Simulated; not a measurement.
# NiAuO2 under changes of volume

One of the cells (11.404 Å³/atom); the others are scaled copies at fixed shape and fractional positions:

```
CELL_PARAMETERS angstrom
1.47713 0.85282 6.03535
-1.47713 0.85282 6.03535
0.00000 -1.70564 6.03535
ATOMIC_POSITIONS crystal
Au 0.00000 0.00000 0.00000
Ni 0.50000 0.50000 0.50000
O 0.11233 0.11233 0.11233
O 0.88767 0.88767 0.88767
```

The cell comes from a database or a generator and needn't be the stable form of this composition.

| Item | Value |
| --- | --- |
| Program | unnamed code |
| Functional | PBE |
| Potentials or basis | built-in PAW |
| Cutoff | 420 eV (not typed: the program's choice for these potentials) |
| k mesh | 10 × 10 × 10 |
| Occupations | fermi-dirac, width 0.05 eV |
| Spin | collinear spin, ferromagnetic start |
| Starting moments | [0.0, 1.0, 0.0, 0.0] μB |

| volume (Å³/atom) | energy over the lowest point (meV/atom) | pressure (GPa) | largest force (eV/Å) |
| --- | --- | --- | --- |
| 10.720 | 54.33 | 19.3 | 0.249 |
| 10.948 | 30.73 | 14.0 | 0.256 |
| 11.176 | 14.34 | 9.2 | 0.262 |
| 11.404 | ? | ? | ? |
| 11.632 | 0.00 | 1.2 | 0.277 |
| 11.861 | 0.78 | -2.2 | 0.284 |
| 12.089 | 6.06 | -5.2 | 0.291 |

Q: What does the run at 11.404 Å³/atom give?

A: Energy over the lowest point 4.31 meV/atom; pressure 5.0 GPa; largest force 0.269 eV/Å.

Worked out: A Birch-Murnaghan fit of order 3 (a polynomial in V^(-2/3)) to the other rows has its minimum at 11.71 Å³/atom with B0 = V·E''(V) = 176 GPa and B' = 5.0 at fixed shape and positions, which overstates the stiffness. It gives 4.32 meV/atom at 11.404 Å³/atom, against the run's 4.31, and -dE/dV = 5.0 GPa, against 5.0.

Energies are extrapolated to zero smearing.

Caveats: a cell with one magnetic atom can't hold antiferromagnetic order, which such compounds often take.

Timing: 7 timed runs behind this (PBE single point; inputs of 4 atoms) took 10 to 15 s of wall time each (median 12 s), on 2 threads of Arm Neoverse V2. Launch command: `dft run input.yaml --threads 2 --pin off --max-ram 5120MiB --backend cpu --events-out ev --progress --plain --runs-dir out`. The hosts were shared with other jobs. The program was a development build.
